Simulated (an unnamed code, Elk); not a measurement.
## Where the states of MnHg lie

```
CELL_PARAMETERS angstrom
3.28800 0.00000 0.00000
0.00000 3.28800 0.00000
0.00000 0.00000 3.31300
ATOMIC_POSITIONS crystal
Mn 0.50000 0.50000 0.50000
Hg 0.00000 0.00000 0.00000
```

The cell is COD entry 1522568, as deposited and not checked against the literature; nothing was relaxed.

Runs of this kind can end on a higher state of the open shell or of the magnetic order, so this needn't be the ground state of the method.

No spin–orbit coupling, which matters for the heavy atoms here.

Computed with DFT, PBE, all-electron APW+lo, Dirac cores, scalar-relativistic bands (Elk 11.2.3 with local patches).

Numerical set-up: a Γ-centred 10×10×10 k mesh, Fermi–Dirac smearing of 0.0544 eV, R·Kmax = 8 on the mean sphere radius, lmax = 10, spin-polarised from start moments Mn1 up, ending with a cell moment of 3.86 μB; the unnamed code's LAPW agrees with Elk's plain run of this crystal in finding no gap and within 0.2 μB a magnetic atom in the moment (where the two part, Elk's levels and gaps are left out).

States per eV and cell, averaged over 0.6 eV, from -5.5 to 3.5 eV, with energies (bin centres) from the Fermi level; empty bins are left out. The partial columns, the largest 5 alone, are parts inside the muffin-tin spheres by angular momentum, or the part between the spheres (interstitial), summed over atoms of an element and both spins.

| E (eV) | spin-up | spin-down | Mn d | interstitial | Hg p | Hg s | Hg d |
| --- | --- | --- | --- | --- | --- | --- | --- |
| -5.3 | 0.38 | 0.29 | 0.06 | 0.18 | 0.03 | 0.20 | 0.16 |
| -4.8 | 0.39 | 0.28 | 0.11 | 0.18 | 0.03 | 0.20 | 0.12 |
| -4.2 | 0.23 | 0.22 | 0.10 | 0.13 | 0.03 | 0.11 | 0.05 |
| -3.6 | 0.70 | 0.18 | 0.42 | 0.22 | 0.08 | 0.06 | 0.05 |
| -3.0 | 2.59 | 0.17 | 1.98 | 0.44 | 0.12 | 0.03 | 0.12 |
| -2.4 | 3.24 | 0.22 | 2.81 | 0.38 | 0.10 | 0.02 | 0.11 |
| -1.9 | 1.53 | 0.45 | 1.41 | 0.29 | 0.11 | 0.02 | 0.08 |
| -1.3 | 0.47 | 0.67 | 0.49 | 0.33 | 0.16 | 0.03 | 0.05 |
| -0.7 | 0.45 | 0.63 | 0.47 | 0.30 | 0.14 | 0.04 | 0.06 |
| -0.1 | 0.37 | 1.05 | 0.79 | 0.34 | 0.12 | 0.04 | 0.07 |
| 0.5 | 0.29 | 1.75 | 1.42 | 0.37 | 0.09 | 0.04 | 0.06 |
| 1.0 | 0.25 | 2.22 | 1.90 | 0.32 | 0.07 | 0.04 | 0.08 |
| 1.6 | 0.30 | 1.43 | 1.27 | 0.22 | 0.05 | 0.07 | 0.06 |
| 2.2 | 0.33 | 0.98 | 0.82 | 0.20 | 0.08 | 0.08 | 0.03 |
| 2.8 | 0.38 | 0.52 | 0.36 | 0.21 | 0.10 | 0.10 | 0.04 |
| 3.3 | 0.33 | 0.43 | 0.24 | 0.20 | 0.09 | 0.10 | 0.04 |

Problem. Which of the resolved shells contributes most within 0.3 eV of the Fermi level?

Solution. Mn d, with 61 % of all states there; Hg p follows with 6 %.

Problem. Where is the centre of the filled Mn d states between -15 eV and the top of the filled states?

Solution. -2.47 eV from the Fermi level.

Wall-clock with 2 atoms in the input: unnamed code, 2.6 min, on one thread (processor not recorded). Time covers all that its run computed. The unnamed code was a development build.
